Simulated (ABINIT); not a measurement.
A run of ABINIT 10.8.3 (patched build) is set up as follows.

run.abi

```
ndtset 7
getwfk -1
scalecart1 3*0.9795861087
scalecart2 3*0.9864848297
scalecart3 3*0.9932883884
scalecart4 3*1.0000000000
scalecart5 3*1.0066227096
scalecart6 3*1.0131594038
scalecart7 3*1.0196128224

pp_dirpath "./"
pseudos "As.GGA_PBE-JTH_sp.xml, Al.GGA_PBE-JTH.xml"

acell 3*1.0 Angstrom
rprim
     0.0000000000     2.8304000000     2.8304000000
     2.8304000000     0.0000000000     2.8304000000
     2.8304000000     2.8304000000     0.0000000000
ntypat 2
znucl 33 13
natom 2
typat 1 2
xred
     0.7500000000     0.7500000000     0.7500000000
     0.0000000000     0.0000000000     0.0000000000

ecut 20.0
pawecutdg 40.0

kptopt 1
ngkpt 8 8 8
nshiftk 1
shiftk 0.0 0.0 0.0

ixc -116133

nband 8
occopt 3
tsmear 0.00183747

nstep 100
tolvrs 1.0e-9

iomode 3
prtwf 1
prtden 0
prteig 0
prtebands 0
enunit 1
```

Potentials or basis: JTH PAW PBE v2.0 sp.

The run is started by

```console
$ abinit run.abi > log 2>&1
```

Question: Estimate the bulk modulus.

Answer: 72 GPa.

Question: Predict the equilibrium volume.

Answer: 22.95 Å³/atom.

Energy against volume, from the lowest point:
```
volume (Å³/atom)  energy (meV/atom)
          21.314              29.56
          21.768              14.71
          22.221               5.18
          22.675               0.44
          23.128               0.00
          23.582               3.46
          24.035              10.43
```

Caveat: pressures at fixed basis lie under the slope of the energies; the PAW data sets were made with another functional, which shifts forces and pressure a little; this set keeps more shells in the core, which shifts pressures and gaps. Zero-point motion and thermal expansion aren't in these numbers.

Cost: the PBEsol equation of state behind this (2 atoms in its input) took 43 s (wall time) on one thread of AMD EPYC 9R45 (Zen 5). The host was shared with other jobs, which can slow a run.
